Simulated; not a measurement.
KI:

```
CELL_PARAMETERS angstrom
0.00000 3.53277 3.53277
3.53277 0.00000 3.53277
3.53277 3.53277 0.00000
ATOMIC_POSITIONS crystal
I 0.50000 0.50000 0.50000
K 0.00000 0.00000 0.00000
```

Base run:

```yaml
Program: an electronic-structure code
Functional: r2SCAN
Potentials_or_basis: all-electron LAPW, scalar-relativistic
Cutoff: 116 eV (chosen from the basis error)
Basis_error_allowed: 0.001 eV/atom
k_mesh: 7 × 7 × 7
Occupations: fermi-dirac, width 0.05 eV
Spin: no spin polarisation
```

Its results: band gap on the k mesh 4.61 eV, direct; pressure 0.1 GPa.

Problem. The run is repeated on the same cell with these changes: functional from r2SCAN to PBEsol. What comes out?

Solution. Band gap on the k mesh 3.82 eV, direct; pressure -0.3 GPa.

r2SCAN gives the wider gap, since meta-GGAs in the generalised Kohn-Sham scheme recover part of the derivative discontinuity.

Caveats: spin-orbit coupling is left out, which moves the levels of the heavy elements.

Wall-clock times with 2 atoms in the input: PBEsol band structure, 9 s; r2SCAN band structure, 10 s. They ran on one thread of Arm Neoverse V1. Each time covers all that its run computed. The hosts were shared, so the times are rough. The program was a development build.
